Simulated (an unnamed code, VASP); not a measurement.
# CaH2O2 (Portlandite): VASP beside the unnamed code

Contents of INCAR:

```
PREC     = Accurate       # precision mode
ENCUT    = 520            # plane-wave cutoff, eV
EDIFF    = 1E-7           # SCF threshold, eV
ISMEAR   = -1             # smearing method
SIGMA    = 0.05           # smearing width, eV
LREAL    = False          # projectors in reciprocal space
LASPH    = True           # aspherical terms in the spheres
NELM     = 60             # most SCF steps
ALGO     = Normal         # electronic algorithm
ISIF     = 2              # what is computed and relaxed
LWAVE    = False          # write WAVECAR
LCHARG   = False          # write CHGCAR
GGA      = PE             # functional
NBANDS   = 20             # bands
```

KPOINTS

```
Automatic mesh
0
Gamma
  9 9 6
```

POSCAR

```
CaH2O2
1.0
    3.6593904197      0.0000000000      0.0000000000
   -1.8296952098      3.1691250658      0.0000000000
    0.0000000000      0.0000000000      5.0073185709
Ca O H
1 2 2
Direct
    0.0000000000      0.0000000000      0.0000000000
    0.6666666667      0.3333333333      0.2341000000
    0.3333333333      0.6666666667      0.7659000000
    0.6666666667      0.3333333333      0.4285000000
    0.3333333333      0.6666666667      0.5715000000
```

File input.yaml:

```yaml
crystal:
  lattice:
    - [3.6593904197, 0.0, 0.0]
    - [-1.8296952098, 3.1691250658, 0.0]
    - [0.0, 0.0, 5.0073185709]
  atoms:
    - { symbol: Ca, position: [0.0, 0.0, 0.0] }
    - { symbol: O, position: [0.6666666667, 0.3333333333, 0.2341] }
    - { symbol: O, position: [0.3333333333, 0.6666666667, 0.7659] }
    - { symbol: H, position: [0.6666666667, 0.3333333333, 0.4285] }
    - { symbol: H, position: [0.3333333333, 0.6666666667, 0.5715] }
hamiltonian:
  xc: pbe
  pseudopotentials: { kind: paw }
kpoints:
  mp_grid: { grid: [9, 9, 6] }
scf:
  occupations: { method: fermi_dirac, width: 0.05 }
output:
  forces: true
  stress: true
  eigenvalues: true
```

Change from the starting cell: volume scaled by 1.06.

Alike in both runs: task single point; functional PBE; k mesh 9 × 9 × 6; occupations fermi-dirac, width 0.05 eV; no spin polarisation.

|  | VASP | unnamed code |
| --- | --- | --- |
| version | VASP 6.6.1 | unnamed code |
| potentials or method | VASP PAW PBE potentials, release 64 (Ca_sv, O, H) | unnamed-code PAW |
| plane-wave cutoff (eV) | 520 | 420 |
| valence electrons in the cell | 24 | 24 |

|  | VASP | unnamed code | unnamed code less VASP |
| --- | --- | --- | --- |
| gap on the k mesh at the Fermi level (eV) | 4.03 | 4.05 | +0.022 |
| least direct gap on the mesh (eV) | 4.03 | 4.05 | +0.022 |
| pressure (GPa) | -2.0 | -2.2 | -0.27 |
| largest component of the traceless stress (GPa) | 0.20 | 0.20 | +0.002 |
| rms of the force components (eV/Å) | 0.085 | 0.076 | -0.0090 |

Atom by atom the forces differ by 0.051 eV/Å (rms over components).

Caveats: an odd mesh through Γ misses points on the zone boundary, where band edges often lie (VASP); odd divisions of the mesh miss points on the zone boundary, where band edges often lie, so the gap on the mesh can be too wide (unnamed code); the pressure holds a Pulay correction of +0.5 GPa for the finite cutoff (unnamed code).

Run times:

- unnamed code: 1.7 s of wall time on 2 threads of an Intel Xeon at 2.7 GHz, started by `dft run input.yaml --threads 2 --pin off --max-ram 5120MiB --backend cpu --events-out ev --progress --plain --runs-dir out`.

Each run was timed once on a shared host, so it is rough. A run may also have computed things that aren't shown. The unnamed code was a development build.
